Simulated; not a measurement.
# NaAsF6: the band gap up the ladder of functionals

One table from this session's results is given with a row withheld; the runs are named, their logs left out.

Program: an electronic-structure code. PAW datasets, plane waves. Spin-unpolarised throughout; all numbers are computed.

**The cell**

The cell was relaxed beforehand with r2SCAN.

Space group R-3 (No. 148), trigonal; a = 5.154 Å, c = 14.151 Å in the conventional setting, 13.56 Å³ an atom. Around Na lie 6 F at 2.29 Å; around As lie 6 F at 1.74 Å; around F lie 1 As at 1.74 Å and 1 Na at 2.29 Å.

Coordinates:

Space group R-3:H (No. 148). a = 5.154 Å, b = 5.154 Å, c = 14.151 Å, α = 90.00°, β = 90.00°, γ = 120.00°
```tsv
atom	site	symmetry	x	y	z
Na	3b	-3.	0.3333	0.6667	0.1667
As	3a	-3.	0.0000	0.0000	0.0000
F	18f	1	0.9472	0.6028	0.2622
```

Set-up of the first run:

Input file input.yaml:

```yaml
crystal:
  lattice:
    - [2.5770524253, 1.4878619115, 4.7169923352]
    - [-2.5770524253, 1.4878619115, 4.7169923352]
    - [0.0, -2.9757238229, 4.7169923352]
  atoms:
    - { symbol: Na, position: [0.5, 0.5, 0.5] }
    - { symbol: As, position: [0.0, 0.0, 0.0] }
    - { symbol: F, position: [0.340591138, 0.0820703719, 0.7906000357] }
    - { symbol: F, position: [0.7906000357, 0.340591138, 0.0820703719] }
    - { symbol: F, position: [0.0820703719, 0.7906000357, 0.340591138] }
    - { symbol: F, position: [0.659408862, 0.9179296281, 0.2093999643] }
    - { symbol: F, position: [0.2093999643, 0.659408862, 0.9179296281] }
    - { symbol: F, position: [0.9179296281, 0.2093999643, 0.659408862] }
kpoints:
  mp_grid: { grid: [6, 6, 6] }
  band_path:
    path:
      - [[0.0, 0.0, 0.0], [-0.5, -0.5, -0.5], [-0.5, -0.2329956975881, -0.7670043024119]]
      - [[-0.2329956975881, 0.2329956975881, -0.5], [1.488955755316e-17, 1.488955755316e-17, -0.5], [0.0, 0.0, 0.0], [6.387555896628e-18, 0.366497848794, -0.366497848794]]
      - [[-0.366497848794, 7.145314858982e-17, -0.633502151206], [-0.5, 7.741556684069e-19, -0.5], [0.0, 0.0, 0.0]]
    npoints: 10
hamiltonian:
  xc: pbe
scf:
  occupations: { method: fermi_dirac, width: 0.02 }
  n_extra_bands: 6
output:
  forces: true
  stress: true
  eigenvalues: true
```

On the command line:

```console
dft run input.yaml --threads 4 --pin off --max-ram 5529MiB --backend cpu --events-out ev --progress --plain --runs-dir out
```

Among the steps run: PBE band path; r2SCAN; Single point with HSE06; PBE+SOC at the same geometry; PBE0 at the same geometry.

One table of the session follows, with a row left open; its other results are not shown here.

```
  level  gap (eV)
    PBE      5.81
 r2SCAN      6.68
  HSE06         ?
PBE+SOC      5.81
   PBE0      9.07
```

Estimate the missing values for HSE06.

**Answer.** gap (eV): 8.29. In the column «gap (eV)» it lies between r2SCAN (6.68) and PBE0 (9.07).

Meshes: PBE 6×6×6, r2SCAN 6×6×6, HSE06 4×4×4, PBE+SOC 6×6×6, PBE0 4×4×4

Against HSE06, PBE is short by 2.48 eV, at 70 % of it, and r2SCAN 81 %. PBE0 lies 0.78 eV above HSE06, which differs from it by screening the long-range exchange.

Caveats from the session: Warnings in the runs' records: stress scf threshold loose, stress exchange threshold loose.

Timing: 5 timed runs behind this (inputs of 8 atoms) took 5.6 s to 2.2 min of wall time each (median 37 s), on 4 threads of Arm Neoverse V1. Of these: PBE band structure, 5.6 s; r2SCAN single point, 8.1 s; HSE06 single point, 1.7 min; PBE0 single point, 2.2 min. Each time covers all that its run computed. The hosts were shared, and the program was a development build.
